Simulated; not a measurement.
## Sn: the effect of functional

Crystal: Sn.

```
Sn
1.0
    -1.89465    1.89465    1.89465
     1.89465   -1.89465    1.89465
     1.89465    1.89465   -1.89465
Sn
1
Direct
  0.00000 0.00000 0.00000
```

This isn't the form of Sn at room conditions, which is tetragonal (white tin).

Alike in all runs:

| Quantity | Value |
| --- | --- |
| Program | unnamed code |
| Task | band structure |
| Potentials or basis | all-electron LAPW, scalar-relativistic |
| Cutoff | 171 eV (chosen from the basis error) |
| Basis error allowed | 0.001 eV/atom |
| k mesh | 10 × 10 × 10 |
| Occupations | fermi-dirac, width 0.05 eV |
| Spin | no spin polarisation |

```tsv
functional	pressure (GPa)
PBEsol	?
LDA	-3.4
r2SCAN	-0.7
```

What does the run with functional PBEsol give?

Pressure -2.2 GPa.

Time and hardware: 3 timed runs behind this took 5.4 to 8.4 s of wall time each, on one thread of AMD EPYC 7R43 (Zen 3). The hosts were shared with other jobs. The program was a development build.
